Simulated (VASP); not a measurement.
# TiH (P4_2/mmc) in VASP: equation of state, part 2 of 2

VASP 6.6.1.

### 6 Equation of state, PBE, 10.32 Å³/atom (volume scaled by 1.04)

Contents of INCAR:

```
PREC     = Accurate       # precision mode
ENCUT    = 520            # plane-wave cutoff, eV
EDIFF    = 1E-7           # SCF threshold, eV
ISMEAR   = -1             # smearing method
SIGMA    = 0.05           # smearing width, eV
LREAL    = False          # projectors in reciprocal space
LASPH    = True           # aspherical terms in the spheres
NELM     = 100            # most SCF steps
ALGO     = Normal         # electronic algorithm
ISIF     = 2              # what is computed and relaxed
LWAVE    = False          # write WAVECAR
LCHARG   = False          # write CHGCAR
GGA      = PE             # functional
NBANDS   = 21             # bands
```

Contents of KPOINTS:

```
regular mesh
0
Gamma
  9 9 6
```

Contents of POSCAR:

```
TiH
1.0
    2.9862801033      0.0000000000      0.0000000000
    0.0000000000      2.9862801033      0.0000000000
    0.0000000000      0.0000000000      4.6282544853
Ti H
2 2
Direct
    0.0000000000      0.5000000000      0.0000000000
    0.5000000000      0.0000000000      0.5000000000
    0.0000000000      0.0000000000      0.7500000000
    0.0000000000      0.0000000000      0.2500000000
```

Potentials or basis: VASP PAW PBE potentials, release 64 (Ti_sv, H).

On the command line:

```
cat potpaw_PBE.64/Ti_sv/POTCAR potpaw_PBE.64/H/POTCAR > POTCAR
mpirun -np 1 vasp_std > vasp.out
```

OUTCAR:

```text
PREC = Accurate
   ENCUT = 520
   EDIFF = 1E-7
   ISMEAR = -1
   LREAL = False
   LASPH = True
   NELM = 100
   ISIF = 2
   GGA = PE

 ion  position               nearest neighbor table
   1  0.000  0.500  0.000-   3 1.89   4 1.89   3 1.89   4 1.89
   2  0.500  0.000  0.500-   3 1.89   4 1.89   3 1.89   4 1.89
   3  0.000  0.000  0.750-   1 1.89   2 1.89   1 1.89   2 1.89
   4  0.000  0.000  0.250-   1 1.89   2 1.89   1 1.89   2 1.89

  LATTYP: Found a simple tetragonal cell.
 ALAT       =     2.9862801033
 C/A-ratio  =     1.5498393738

  Lattice vectors:

 A1 = (   2.9862801033,   0.0000000000,   0.0000000000)
 A2 = (   0.0000000000,   2.9862801033,   0.0000000000)
 A3 = (   0.0000000000,   0.0000000000,   4.6282544853)

Analysis of symmetry for initial positions (statically):
=====================================================================
 Subroutine PRICEL returns:
 Original cell was already a primitive cell.

 Routine SETGRP: Setting up the symmetry group for a
 simple tetragonal supercell.

 Subroutine GETGRP returns: Found 16 space group operations
 (whereof  8 operations were pure point group operations)
[... 196 lines left out ...]

 E-fermi :   7.1905     XC(G=0): -11.2602

 val. band max:        7.1897460754   @ k =   0.1111   0.0000   0.1667
 cond. band min:       7.1959302591   @ k =   0.4444   0.0000   0.5000
 fundamental gap:      0.0061841837
 Fermi energy:         7.1904893866

 k-point     1 :       0.0000    0.0000    0.0000
  band No.  band energies     occupation
      1     -49.8349      2.00000
      2     -49.7655      2.00000
      3     -26.2463      2.00000
      4     -25.9696      2.00000
      5     -25.9696      2.00000
      6     -25.8643      2.00000
[... 949 lines left out ...]
     20      10.7538      0.00000
     21      14.1804      0.00000

 [... further k-points ...]

------------------------ aborting loop because EDIFF is reached ----------------------------------------

  FORCE on cell =-STRESS in cart. coord.  units (eV):
  Direction    XX          YY          ZZ          XY          YZ          ZX
  --------------------------------------------------------------------------------------
  -------------------------------------------------------------------------------------
  Total       -1.0049161     -1.0049161     -0.8985711      0.0000000      0.0000000      0.0000000
  in kB      -39.0087534    -39.0087534    -34.8806609      0.0000000      0.0000000      0.0000000
  external PRESSURE =     -37.6327226 kB  Pullay stress =       0.0000000 kB

 VOLUME and BASIS-vectors are now :
 -----------------------------------------------------------------------------
  energy-cutoff  :      520.00
  volume of cell :       41.27
      direct lattice vectors                 reciprocal lattice vectors
     2.986280103  0.000000000  0.000000000     0.334864770  0.000000000  0.000000000
     0.000000000  2.986280103  0.000000000     0.000000000  0.334864770  0.000000000
     0.000000000  0.000000000  4.628254485     0.000000000  0.000000000  0.216064178

 POSITION                                       TOTAL-FORCE (eV/Angst)
 -----------------------------------------------------------------------------------
      0.00000      1.49314      0.00000         0.000000      0.000000     -0.000000
      1.49314      0.00000      2.31413         0.000000      0.000000     -0.000000
      0.00000      0.00000      3.47119        -0.000000     -0.000000      0.000000
      0.00000      0.00000      1.15706         0.000000     -0.000000      0.000000
 -----------------------------------------------------------------------------------
    total drift:                                0.000000      0.000000     -0.000000

  FREE ENERGIE OF THE ION-ELECTRON SYSTEM (eV)
  ---------------------------------------------------
  free  energy   TOTEN  =       -23.9087575604 eV

  energy  without entropy=      -23.8864943502  energy(sigma->0) =      -23.89762596
```

stdout:

```text
POSCAR found type information on POSCAR TiH
 POSCAR found :  2 types and       4 ions
 scaLAPACK will be used
 LDA part: xc-table for (Slater+PW92), standard interpolation
 POSCAR, INCAR and KPOINTS ok, starting setup
 FFT: planning ... GRIDC
 FFT: planning ... GRID_SOFT
 FFT: planning ... GRID
 WAVECAR not read
 entering main loop
```

It took 31 s on 1 thread of Intel Xeon 6975P-C (Granite Rapids), shared host; peak memory 0.17 GiB.

Results:

* Free energy: -23.9088 eV
* Pressure: -3.8 GPa
* Band gap on the k mesh: none (metal or under the smearing width)

### 7 Equation of state, PBE, 10.52 Å³/atom (volume scaled by 1.06)

Contents of INCAR:

```
SYSTEM = TiH
PREC     = Accurate       ! precision mode
ENCUT    = 520            ! plane-wave cutoff, eV
EDIFF    = 1E-7           ! SCF threshold, eV
ISMEAR   = -1             ! smearing method
SIGMA    = 0.05           ! smearing width, eV
LREAL    = .FALSE.        ! projectors in reciprocal space
LASPH    = .TRUE.         ! aspherical terms in the spheres
NELM     = 80             ! most SCF steps
ALGO     = Normal         ! electronic algorithm
ISIF     = 2              ! what is computed and relaxed
LWAVE    = .FALSE.        ! write WAVECAR
LCHARG   = .FALSE.        ! write CHGCAR
GGA      = PE             ! functional
NBANDS   = 21             ! bands
```

Contents of KPOINTS:

```
regular mesh
0
G
  9 9 6
  0 0 0
```

Contents of POSCAR:

```
TiH
1.0
    3.0053015085      0.0000000000      0.0000000000
    0.0000000000      3.0053015085      0.0000000000
    0.0000000000      0.0000000000      4.6577346080
Ti H
2 2
Direct
    0.0000000000      0.5000000000      0.0000000000
    0.5000000000      0.0000000000      0.5000000000
    0.0000000000      0.0000000000      0.7500000000
    0.0000000000      0.0000000000      0.2500000000
```

On the command line:

```
cat potpaw_PBE.64/Ti_sv/POTCAR potpaw_PBE.64/H/POTCAR > POTCAR
mpirun -np 1 vasp_std > vasp.out
```

Wall time 23 s (1 thread of Intel Xeon 6975P-C (Granite Rapids), shared host); peak memory 0.17 GiB.

It converged, with:

| Quantity | Value |
| --- | --- |
| Free energy | -23.8857 eV |
| Pressure | -5.8 GPa |
| Band gap on the k mesh | none (metal or under the smearing width) |

### 8 Equation of state, PBE

No new run: the results of the series are fitted here.

Results:

```
Equilibrium volume                        : 10.01 Å³/atom
Bulk modulus at fixed shape and positions : 127 GPa
Pressure derivative of the bulk modulus   : 3.9
```

Energy against volume, from the lowest point:
```csv
volume (Å³/atom),energy (meV/atom)
9.326,20.59
9.525,9.89
9.723,3.14
9.922,0.00
10.120,0.12
10.319,3.21
10.517,8.98
```

Caveat: the cell was scaled at fixed shape and fractional positions, which overstates the stiffness of a crystal with free parameters, most of all of layers and chains.
